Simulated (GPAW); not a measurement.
Runs of GPAW 26.7.0 on Ca. The structure is cubic, space group Im-3m (No. 229). The conventional cell has a = 4.480 Å, b = 4.480 Å, c = 4.480 Å, α = 90.00°, β = 90.00°, γ = 90.00°. Ca (site symmetry m-3m) is surrounded by 8 Ca at 3.88 Å. This isn't the form of Ca at room conditions, which is fcc.

```tsv
task	level	potentials or basis	cell	optimizer	fmax	max steps	convergence	target pressure	gap on the mesh (eV)	pressure (GPa)	relaxed volume (Å³/atom)
relaxation of cell and atoms	PBEsol	PAW data sets generated in the run's folder for this functional, pw	relaxed	BFGS	0.02 eV/Å	60	density=1e-05 forces=0.0001	-	none	0.0	40.52
relaxation of cell and atoms	PBEsol	PAW data sets generated in the run's folder for this functional, pw	relaxed to 2 GPa	BFGS	0.02 eV/Å	60	density=1e-05 forces=0.0001	2 GPa	none	2.0	-
relaxation of cell and atoms	BLYP	PAW data sets generated in the run's folder for this functional, pw	relaxed	BFGS	0.02 eV/Å	60	density=1e-05 forces=0.0001	-	none	0.0	42.27
relaxation of cell and atoms	RPBE	the program's PAW data sets (release 1.2.1) made for this functional, pw	relaxed	BFGS	0.02 eV/Å	60	density=1e-05 forces=0.0001	-	none	0.0	44.66
relaxation of cell and atoms	PBE	GPAW PAW data sets (gpaw-data 1.2.1), pw	relaxed	BFGS	0.02 eV/Å	60	density=1e-05 forces=0.0001	-	none	0.0	42.27
relaxation of cell and atoms	LDA	the program's PAW data sets (release 1.2.1) made for this functional, pw	relaxed	BFGS	0.02 eV/Å	60	density=1e-05 forces=0.0001	-	none	0.0	37.82
single point	PBE	GPAW PAW data sets (gpaw-data 1.2.1), pw	strain = -0.01	-	-	-	-	-	none	-0.9	-
relaxation of cell and atoms	r2SCAN	GPAW PAW data sets (gpaw-data 1.2.1), pw	relaxed	BFGS	0.02 eV/Å	60	density=1e-05 forces=0.0001	-	none	0.0	(a)
relaxation of cell and atoms	revPBE	the program's PAW data sets (release 1.2.1) made for this functional, pw	relaxed	BFGS	0.02 eV/Å	60	density=1e-05 forces=0.0001	-	none	0.0	(b)
```

Alike in all rows: no spin polarisation; k mesh 8 × 8 × 8; cutoff (eV) 600; smearing fermi-dirac 0.05 eV.

Problem. Fill in the values left out.

Solution. (a) 43.40; (b) 44.14.

Caveats: the real-space grid changes only in steps as the cell moves (some runs); the volume moved by over 15 % at a fixed basis, so the end points are rough (some runs); the density grid can change from cell to cell, which puts small steps into energies and stress (some runs); the cell was measured hot, at 740 K (some runs); the PAW data sets were made with another functional, which shifts forces and pressure a little (some runs).

A gap of «none» marks a metal or a gap under the smearing width.

Cost: 9 timed runs behind this took 23 s to 1.8 min of wall time each (median 29 s), on one thread of AMD EPYC 7R43 (Zen 3). Among them: revPBE cell relaxation, 23 s; RPBE cell relaxation, 24 s; PBE single point, 26 s; BLYP cell relaxation, 29 s; PBEsol cell relaxation (2 runs), 29 to 39 s each; r2SCAN cell relaxation, 1.8 min. This isn't a like-for-like benchmark. The hosts were shared with other jobs, which can slow a run.
